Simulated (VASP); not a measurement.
TiNi, 4 atoms in the cell. Symmetry: P2_1/m, No. 11, monoclinic system. The conventional cell has a = 2.884 Å, b = 4.106 Å, c = 4.667 Å, α = 90.00°, β = 97.94°, γ = 90.00°. Ti (site symmetry m) is surrounded by 7 Ni at 2.51 to 2.62 Å and 2 Ti at 2.88 Å. Around Ni (site symmetry m) lie 7 Ti at 2.51 to 2.62 Å and 4 Ni at 2.61 to 2.88 Å. 

```yaml
Program: VASP 6.6.1
Task: electric field gradients
Functional: PBEsol
Potentials_or_basis: VASP PAW PBE potentials, release 64 (Ti_sv, Ni)
Cutoff: 300 eV
k_mesh: 11 × 8 × 7
Occupations: fermi-dirac, width 0.05 eV
Spin: collinear spin, ferromagnetic start
Starting_moments: "[0.0, 0.0, 0.8, 0.8] μB"
Further_INCAR_settings: ALGO = Normal; EDIFF = 1e-07
```

Potentials or basis: VASP PAW PBE potentials, release 64 (Ti_sv, Ni).

Launch:

```sh
$ cat potpaw_PBE.64/Ti_sv/POTCAR potpaw_PBE.64/Ni/POTCAR > POTCAR
$ mpirun -np 1 vasp_std > vasp.out
```

Hardware: 1 thread of AMD EPYC 9R14 (Zen 4), with other jobs on the host.

Q: How long does it take, and how much memory?

A: Run time: 2.8 min on 1 thread of AMD EPYC 9R14 (Zen 4), with other jobs on the host, peak memory 0.26 GiB. Counts: scf iterations 18, k points 195.
